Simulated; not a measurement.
## CuI: the effect of functional

Crystal: CuI.

```xyz
4
Lattice="4.1704 0.0000 0.0000 0.0000 4.1704 0.0000 0.0000 0.0000 6.6800" Properties=species:S:1:pos:R:3 pbc="T T T"
I     0.0000    2.0852    4.9634
I     2.0852    0.0000    1.7165
Cu    0.0000    0.0000    0.0000
Cu    2.0852    2.0852    0.0000
```

Measurements of this composition are mostly on another form, of space group No. 216.

The cell isn't the ideal one: volume scaled by 1.06.

Alike in all runs:

```yaml
Program: an electronic-structure code
Task: single point
Potentials_or_basis: all-electron LAPW, scalar-relativistic
Cutoff: 243 eV (chosen from the basis error)
Basis_error_allowed: 0.002 eV/atom
k_mesh: 7 × 7 × 4
Occupations: fermi-dirac, width 0.05 eV
Spin: no spin polarisation
```

| functional | gap on the mesh (eV) | pressure (GPa) | largest force (eV/Å) |
| --- | --- | --- | --- |
| LDA | ? | ? | ? |
| PBEsol | 1.41 | -3.7 | 0.68 |
| r2SCAN | 1.97 | -2.1 | 0.46 |

Task: What does the run with functional LDA give?

Result: gap on the mesh 1.32 eV; pressure -5.4 GPa; largest force 0.91 eV/Å.

Caveats: spin-orbit coupling is left out, which moves the levels of the heavy elements; this functional lacks dispersion, which binds the layers, so the pressure and a relaxed spacing across them are unreliable (some runs).

Wall time of the runs with 4 atoms in the input: LDA single point, 14 s; r2SCAN single point, 15 s; PBEsol single point, 17 s. They ran on 2 threads of Intel Xeon 6975P-C (Granite Rapids). The times give a sense of scale, and aren't a controlled comparison. The hosts were shared, so the times are rough. The program was a development build.
